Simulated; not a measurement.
# TiRu: frozen-core PAW against all-electron methods

```yaml
crystal:
  lattice:
    - [3.06700, 0.00000, 0.00000]
    - [0.00000, 3.06700, 0.00000]
    - [0.00000, 0.00000, 3.06700]
  atoms:
    - { symbol: Ti, position: [0.50000, 0.50000, 0.50000] }
    - { symbol: Ru, position: [0.00000, 0.00000, 0.00000] }
```

Atoms are numbered in the order listed.

Conventional cell: a = 3.067 Å, b = 3.067 Å, c = 3.067 Å, α = 90.00°, β = 90.00°, γ = 90.00°. Ti (atom 1) is surrounded by 8 Ru at 2.66 Å. Ru (atom 2) has 8 Ti at 2.66 Å as nearest neighbours.

The cell is COD entry 1527977, as deposited and not checked against the literature; nothing was relaxed.

Levels of theory: DFT, r2SCAN, PAW with the program's default frozen-core files, scalar-relativistic; DFT, r2SCAN, all-electron LAPW, scalar-relativistic.

For PAW: a Γ-centred 13×13×13 k mesh, Fermi–Dirac smearing of 0.08 eV, cutoff 500 eV, no spin polarisation; the PAW files were made with PBE, and the program remakes their frozen cores for this functional. LAPW targets a basis error of 0.5 meV/atom. The runs share mesh, smearing and spin set-up. Plane-wave (PAW) pressures include the program's estimate of the Pulay term.

Stress and pressure are positive in compression.

Levels count from the Fermi level.

| quantity | PAW | LAPW |
| --- | --- | --- |
| pressure (GPa) | -0.19 | -0.20 |
| highest filled level at R (eV) | -1.577 | -1.575 |
| lowest empty level at R (eV) | 0.644 | 0.645 |
| highest filled level at M (eV) | -3.340 | -3.336 |
| lowest empty level at M (eV) | 0.553 | 0.555 |

Run times: of two timed runs behind this (inputs of 2 atoms), the shorter took 8.5 s of wall time and the longer 37 s, on one thread (processor not recorded). The program was a development build.
